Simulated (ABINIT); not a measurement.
# TiP (P6_3/mmc) in ABINIT: settings compared

The runs below take TiP through relaxation of cell and atoms, with LDA, PBEsol.

Program: ABINIT 10.8.3 (patched build). These are calculated values, not measurements. Logs are shortened: lines on timing, memory, paths and dates and some standing lists are left out, and cuts for length are marked. The log counts tension as positive stress, the text compression.

**1. The crystal as given**

Symmetry: P6_3/mmc, No. 194, hexagonal system. Conventional cell: a = 4.234 Å, b = 4.234 Å, c = 4.871 Å, α = 90.00°, β = 90.00°, γ = 120.00°. Around Ti (site symmetry -6m2) lie 5 P at 2.44 Å. P (site symmetry -6m2) is surrounded by 5 Ti at 2.44 Å.

The cell comes from a database or a generator and needn't be the stable form of this composition.

**2. Relaxation of cell and atoms, LDA**

run.abi

```
pp_dirpath "./"
pseudos "Ti.LDA_PW-JTH.xml, P.LDA_PW-JTH.xml"

acell 4.2339101657 4.2339101656 4.870924 Angstrom
rprim
     1.0000000000     0.0000000000     0.0000000000
    -0.5000000000     0.8660254038     0.0000000000
     0.0000000000     0.0000000000     1.0000000000
ntypat 2
znucl 22 15
natom 4
typat 1 1 2 2
xred
     0.3333333333     0.6666666667     0.2500000000
     0.6666666667     0.3333333333     0.7500000000
     0.6666666667     0.3333333333     0.2500000000
     0.3333333333     0.6666666667     0.7500000000
chkprim 0
chksymtnons 0
tolsym 1.0e-6

ecut 544.227725 eV
pawecutdg 40.0

kptopt 1
ngkpt 7 7 6
nshiftk 1
shiftk 0.0 0.0 0.0

ixc 7

nband 21
occopt 3
tsmear 0.05 eV

nstep 100
tolvrs 1.0e-9

iomode 3
prtwf 0
prtden 0
prteig 0
prtebands 0
enunit 2

ionmov 2
ntime 60
tolmxf 5.0e-5
optcell 2
dilatmx 1.08
ecutsm 0.5
```

Potentials or basis: JTH PAW LDA v2.0.

Run with:

```bash
> abinit run.abi > log 2>&1
```

run.abo:

```text
.Version 10.8.3 of ABINIT
 Symmetries : space group P6_3/m m c (#194); Bravais hP (primitive hexag.)
================================================================================
 Values of the parameters that define the memory need of the present run
     intxc =       0    ionmov =       2      iscf =      17    lmnmax =      18
     lnmax =       6     mgfft =      45  mpssoang =       3    mqgrid =    3001
     natom =       4  nloc_mem =       2    nspden =       1   nspinor =       1
    nsppol =       1      nsym =      24    n1xccc =       1    ntypat =       2
    occopt =       3   xclevel =       1
       mpw =        2762          nfft =       58320          nkpt =          32
 PAW method is used; the additional fine FFT grid is defined by:
   mgfftf=        60    nfftf =    150000
================================================================================
================================================================================

--------------------------------------------------------------------------------
------------- Echo of variables that govern the present computation ------------
--------------------------------------------------------------------------------
 -outvars: echo values of preprocessed input variables --------
            acell      8.0009306549E+00  8.0009306547E+00  9.2047123401E+00 Bohr
              amu      4.78800000E+01  3.09737620E+01
          chkprim           0
      chksymtnons           0
          dilatmx      1.08000000E+00
             ecut      2.00000000E+01 Hartree
           ecutsm      5.00000000E-01 Hartree
           enunit           2
           ionmov           2
              ixc           7
         kptrlatt        7    0    0      0    7    0      0    0    6
          kptrlen      5.52282740E+01
            natom           4
            nband          21
            ngfft          36      36      45
          ngfftdg          50      50      60
             nkpt          32
            nstep         100
             nsym          24
            ntime          60
           ntypat           2
           occopt           3
          optcell           2
        pawecutdg      4.00000000E+01 Hartree
           prtden           0
        prtebands           0
           prteig           0
            prtwf           0
            rprim      1.0000000000E+00  0.0000000000E+00  0.0000000000E+00
                      -5.0000000000E-01  8.6602540380E-01  0.0000000000E+00
                       0.0000000000E+00  0.0000000000E+00  1.0000000000E+00
          spgroup         194
           tolsym      1.00000000E-06
           tolvrs      1.00000000E-09
           tsmear      1.83746611E-03 Hartree
            typat      1  1  2  2
           useylm           1
           xangst      3.3333216252E-11  2.4444491739E+00  1.2177310000E+00
                       2.1169550829E+00  1.2222245869E+00  3.6531930000E+00
                       2.1169550829E+00  1.2222245869E+00  1.2177310000E+00
                       3.3333216252E-11  2.4444491739E+00  3.6531930000E+00
            xcart      6.2990649613E-11  4.6193394673E+00  2.3011780850E+00
                       4.0004653275E+00  2.3096697337E+00  6.9035342551E+00
                       4.0004653275E+00  2.3096697337E+00  2.3011780850E+00
                       6.2990649613E-11  4.6193394673E+00  6.9035342551E+00
             xred      3.3333333333E-01  6.6666666667E-01  2.5000000000E-01
                       6.6666666667E-01  3.3333333333E-01  7.5000000000E-01
                       6.6666666667E-01  3.3333333333E-01  2.5000000000E-01
                       3.3333333333E-01  6.6666666667E-01  7.5000000000E-01
            znucl       22.00000   15.00000

================================================================================

 chkinp: Checking input parameters for consistency.

================================================================================
== DATASET  1 ==================================================================

--- !DatasetInfo
iteration_state: {dtset: 1, }
dimensions: {natom: 4, nkpt: 32, mband: 21, nsppol: 1, nspinor: 1, nspden: 1, mpw: 2762, }
cutoff_energies: {ecut:  20.0, pawecutdg:  40.0, }
electrons: {nelect:   3.40000000E+01, charge:   0.00000000E+00, occopt:   3.00000000E+00, tsmear:   1.83746611E-03, }
meta: {optdriver: 0, ionmov: 2, optcell: 2, iscf: 17, paral_kgb: 0, }
...

 Exchange-correlation functional for the present dataset will be:
  LDA: Perdew-Wang 92 LSD fit to Ceperley-Alder data - ixc=7
  J.P.Perdew and Y.Wang, PRB 45, 13244 (1992)

[... 44 lines left out ...]

---SELF-CONSISTENT-FIELD CONVERGENCE--------------------------------------------
[... 776 lines left out ...]
 Difference of energy with previous step (new-old):
           Absolute (Ha)=-3.91035E-08
           Relative     =-2.98470E-10

 At Broyd/MD step   7, gradients are converged :
  max grad (force/stress) = 1.9962E-05 < tolmxf= 5.0000E-05 ha/bohr (free atoms)

================================================================================

 ----iterations are completed or convergence reached----

 Mean square residual over all n,k,spin=   10.178E-09; max=  66.610E-07
 reduced coordinates (array xred) for    4 atoms
       0.333333333333      0.666666666667      0.250000000000
       0.666666666667      0.333333333333      0.750000000000
       0.666666666667      0.333333333333      0.250000000000
       0.333333333333      0.666666666667      0.750000000000
 rms dE/dt=  1.6630E-27; max dE/dt=  3.3658E-27; dE/dt below (all hartree)
    1       0.000000000000      0.000000000000      0.000000000000
    2       0.000000000000     -0.000000000000      0.000000000000
    3      -0.000000000000      0.000000000000      0.000000000000
    4       0.000000000000     -0.000000000000      0.000000000000

 cartesian coordinates (angstrom) at end:
    1      0.00000000003274     2.40117207916396     1.19376703818774
    2      2.07947601944201     1.20058603958198     3.58130111456321
    3      2.07947601944201     1.20058603958198     1.19376703818774
    4      0.00000000003274     2.40117207916396     3.58130111456321

 cartesian forces (hartree/bohr) at end:
    1     -0.00000000000000    -0.00000000000000    -0.00000000000000
    2     -0.00000000000000     0.00000000000000    -0.00000000000000
    3      0.00000000000000    -0.00000000000000    -0.00000000000000
    4     -0.00000000000000     0.00000000000000    -0.00000000000000
 frms,max,avg= 1.7260716E-28 4.6680217E-28   0.000E+00  0.000E+00  0.000E+00 h/b

 cartesian forces (eV/Angstrom) at end:
    1     -0.00000000000000    -0.00000000000000    -0.00000000000000
    2     -0.00000000000000     0.00000000000000    -0.00000000000000
    3      0.00000000000000    -0.00000000000000    -0.00000000000000
    4     -0.00000000000000     0.00000000000000    -0.00000000000000
 frms,max,avg= 8.8758169E-27 2.4003933E-26   0.000E+00  0.000E+00  0.000E+00 e/A
 length scales=  7.859280324215  7.859280324135  9.023571041244 bohr
              =  4.158952038851  4.158952038809  4.775068152751 angstroms
 Fermi (or HOMO) energy (hartree) =   0.27380   Average Vxc (hartree)=  -0.38578
 Eigenvalues (hartree) for nkpt=  32  k points:
 kpt#   1, nband= 21, wtk=  0.00340, kpt=  0.0000  0.0000  0.0000 (reduced coord)
  -1.80165   -1.80080   -0.94389   -0.94378   -0.94378   -0.94169   -0.94169   -0.93878
  -0.17265   -0.09090    0.12412    0.14611    0.14611    0.16702    0.16702    0.25077
   0.25077    0.27265    0.30524    0.32603    0.32603
      occupation numbers for kpt#   1
   2.00000    2.00000    2.00000    2.00000    2.00000    2.00000    2.00000    2.00000
   2.00000    2.00000    2.00000    2.00000    2.00000    2.00000    2.00000    1.99999
   1.99999    1.30336    0.00000    0.00000    0.00000
 prteigrs : prtvol=0 or 1, do not print more k-points.

 Fermi (or HOMO) energy (eV) =   7.45060   Average Vxc (eV)= -10.49763
 Eigenvalues (   eV  ) for nkpt=  32  k points:
 kpt#   1, nband= 21, wtk=  0.00340, kpt=  0.0000  0.0000  0.0000 (reduced coord)
 -49.02544  -49.00237  -25.68445  -25.68159  -25.68159  -25.62465  -25.62465  -25.54550
  -4.69800   -2.47356    3.37743    3.97580    3.97580    4.54495    4.54495    6.82385
   6.82385    7.41928    8.30592    8.87185    8.87185
 prteigrs : prtvol=0 or 1, do not print more k-points.

--- !EnergyTerms
iteration_state     : {dtset: 1, itime: 7, icycle: 1, }
comment             : Components of total free energy in Hartree
kinetic             :  2.09379814334329E+01
hartree             :  3.31015674755027E+01
xc                  : -1.11278427274274E+01
Ewald energy        : -8.75463198058608E+01
psp_core            :  3.49761856508721E+00
local_psp           : -9.31935608901402E+01
PAW spherical_terms :  3.31843317822272E+00
internal            : -1.31012122771183E+02
'-kT*entropy'       : -1.03297347143159E-03
total_energy        : -1.31013155744654E+02
total_energy_eV     : -3.56504958427266E+03
...

--- !EnergyTermsDC
iteration_state     : {dtset: 1, itime: 7, icycle: 1, }
comment             : '"Double-counting" decomposition of free energy'
band_energy         : -1.66661017016793E+01
Ewald energy        : -8.75463198058608E+01
psp_core            :  3.49761856508721E+00
xc_dc               : -3.19566130160133E+01
PAW spherical_terms :  1.65929494180692E+00
internal            : -1.31012121016659E+02
'-kT*entropy'       : -1.03297347143159E-03
total_energy_dc     : -1.31013153990131E+02
total_energy_dc_eV  : -3.56504953652964E+03
...

--- !EnergyTermsWithPAWCore
iteration_state     : {dtset: 1, itime: 7, icycle: 1, }
comment             : 'Components of total free energy, including PAW core contributions'
Total energy        : -2.38615934486291E+03
Total energy DC     : -2.38615934310839E+03
Total energy (eV)   : -6.49307035775216E+04
Total energy DC (eV): -6.49307035297786E+04
...

 Cartesian components of stress tensor (hartree/bohr^3)
  sigma(1 1)=  1.03042041E-07  sigma(3 2)=  0.00000000E+00
  sigma(2 2)=  1.03042123E-07  sigma(3 1)=  0.00000000E+00
  sigma(3 3)=  1.99620542E-07  sigma(2 1)= -9.88112216E-14

-Cartesian components of stress tensor (GPa)         [Pressure= -3.9787E-03 GPa]
- sigma(1 1)=  3.03160153E-03  sigma(3 2)=  0.00000000E+00
- sigma(2 2)=  3.03160394E-03  sigma(3 1)=  0.00000000E+00
- sigma(3 3)=  5.87303911E-03  sigma(2 1)= -2.90712651E-09

== END DATASET(S) ==============================================================
================================================================================

 -outvars: echo values of variables after computation  --------
            acell      7.8592803242E+00  7.8592803241E+00  9.0235710412E+00 Bohr
           etotal     -1.3101315399E+02
            fcart     -6.4238830849E-29 -7.6649166318E-29 -0.0000000000E+00
                      -1.6702096021E-28  1.0137470384E-28 -0.0000000000E+00
                       4.6680217084E-28 -1.4588067139E-28 -0.0000000000E+00
                      -2.3554237978E-28  1.2115513386E-28 -0.0000000000E+00
            rprim      1.0000000000E+00  0.0000000000E+00  0.0000000000E+00
                      -4.9999999999E-01  8.6602540379E-01  0.0000000000E+00
                       0.0000000000E+00  0.0000000000E+00  1.0000000000E+00
           strten      1.0304204149E-07  1.0304212337E-07  1.9962054188E-07
                       0.0000000000E+00  0.0000000000E+00 -9.8811221618E-14
           xangst      3.2743449553E-11  2.4011720792E+00  1.1937670382E+00
                       2.0794760194E+00  1.2005860396E+00  3.5813011146E+00
                       2.0794760194E+00  1.2005860396E+00  1.1937670382E+00
                       3.2743449553E-11  2.4011720792E+00  3.5813011146E+00
             xred      3.3333333333E-01  6.6666666667E-01  2.5000000000E-01
                       6.6666666667E-01  3.3333333333E-01  7.5000000000E-01
                       6.6666666667E-01  3.3333333333E-01  2.5000000000E-01
                       3.3333333333E-01  6.6666666667E-01  7.5000000000E-01
 Calculation completed.
```

Wall time 5.4 min (1 thread of Arm Neoverse V2, shared host); peak memory 0.16 GiB.

What came out:

| Quantity | Value |
| --- | --- |
| Free energy | -3565.0495 eV |
| Relaxed volume | 17.88 Å³/atom |
| Relaxed cell | a = 4.159 Å, b = 4.159 Å, c = 4.775 Å, α = 90.00°, β = 90.00°, γ = 120.00° |
| Space group after relaxing (to 0.05 Å) | P6_3/mmc (No. 194) |
| Energy gained by relaxing | 20.2 meV/atom |
| Ionic steps | 7 |
| Pressure after relaxing | 0.0 GPa |
| Band gap on the k mesh | none (metal or under the smearing width) |
| Valence electrons inside the program's atomic spheres | Ti 10.33; P 1.65 |

Step by step:
```
step  energy change (eV)  largest force (eV/Å)  pressure (GPa)  volume (Å³)
   1              0.0000                0.0000           -5.98        75.62
   2             -0.0444                0.0000           -4.14        74.24
   3             -0.0801                0.0000            0.26        71.40
   4             -0.0805                0.0000           -0.04        71.57
   5             -0.0806                0.0000           -0.07        71.58
   6             -0.0806                0.0000           -0.02        71.54
   7             -0.0806                0.0000            0.00        71.53
```

Final structure:
```yaml
crystal:
  lattice:
    - [4.15895, 0.00000, 0.00000]
    - [-2.07948, 3.60176, 0.00000]
    - [0.00000, 0.00000, 4.77507]
  atoms:
    - { symbol: Ti, position: [0.33333, 0.66667, 0.25000] }
    - { symbol: Ti, position: [0.66667, 0.33333, 0.75000] }
    - { symbol: P, position: [0.66667, 0.33333, 0.25000] }
    - { symbol: P, position: [0.33333, 0.66667, 0.75000] }
```

**3. Relaxation of cell and atoms, PBEsol**

run.abi: that of step 2 with these lines changed.

```diff
@@ -1,3 +1,3 @@
 pp_dirpath "./"
-pseudos "Ti.LDA_PW-JTH.xml, P.LDA_PW-JTH.xml"
+pseudos "Ti.upf, P.upf"
 
@@ -21,7 +21,6 @@
 
-ecut 544.227725 eV
-pawecutdg 40.0
+ecut 1142.878222 eV
 
 kptopt 1
-ngkpt 7 7 6
+ngkpt 5 5 4
 nshiftk 1
@@ -29,3 +28,3 @@
 
-ixc 7
+ixc -116133
 
@@ -36,3 +35,3 @@
 nstep 100
-tolvrs 1.0e-9
+tolvrs 1.0e-10
 
@@ -45,3 +44,3 @@
 
-ionmov 2
+ionmov 22
 ntime 60
```

Potentials or basis: PseudoDojo NC SR PBEsol v0.4.1 standard.

Run with:

```bash
> abinit run.abi > log 2>&1
```

It took 11 min on 1 thread of Arm Neoverse V2, shared host; peak memory 0.15 GiB.

Results (log left out):

```
Free energy                                           : -3607.6972 eV
Relaxed volume                                        : 18.28 Å³/atom
Relaxed cell                                          : a = 4.185 Å, b = 4.185 Å, c = 4.820 Å, α = 90.00°, β = 90.00°, γ = 120.00°
Space group after relaxing (to 0.05 Å)                : P6_3/mmc (No. 194)
Energy gained by relaxing                             : 7.0 meV/atom
Ionic steps                                           : 4
Pressure after relaxing                               : 0.0 GPa
Band gap on the k mesh                                : none (metal or under the smearing width)
Valence electrons inside the program's atomic spheres : Ti 9.58; P 2.90
```

Step by step:
```csv
step,energy change (eV),largest force (eV/Å),pressure (GPa),volume (Å³)
1,0.0000,0.0000,-3.50,75.62
2,-0.0149,0.0000,-2.42,74.81
3,-0.0279,0.0000,0.10,73.06
4,-0.0279,0.0000,0.00,73.13
```

Final structure:
```yaml
crystal:
  lattice:
    - [4.18542, 0.00000, 0.00000]
    - [-2.09271, 3.62468, 0.00000]
    - [0.00000, 0.00000, 4.82023]
  atoms:
    - { symbol: Ti, position: [0.33333, 0.66667, 0.25000] }
    - { symbol: Ti, position: [0.66667, 0.33333, 0.75000] }
    - { symbol: P, position: [0.66667, 0.33333, 0.25000] }
    - { symbol: P, position: [0.33333, 0.66667, 0.75000] }
```

Levels at points of the mesh, in eV from the Fermi level:
| k point | band 15 | band 16 | band 17 | band 18 | band 19 | band 20 |
| --- | --- | --- | --- | --- | --- | --- |
| (0.00, 0.00, 0.00) | -2.92 | -0.62 | -0.62 | -0.06 | 0.69 | 1.38 |
| (0.00, 0.00, 0.50) | -3.55 | -3.55 | 1.16 | 1.16 | 1.16 | 1.16 |
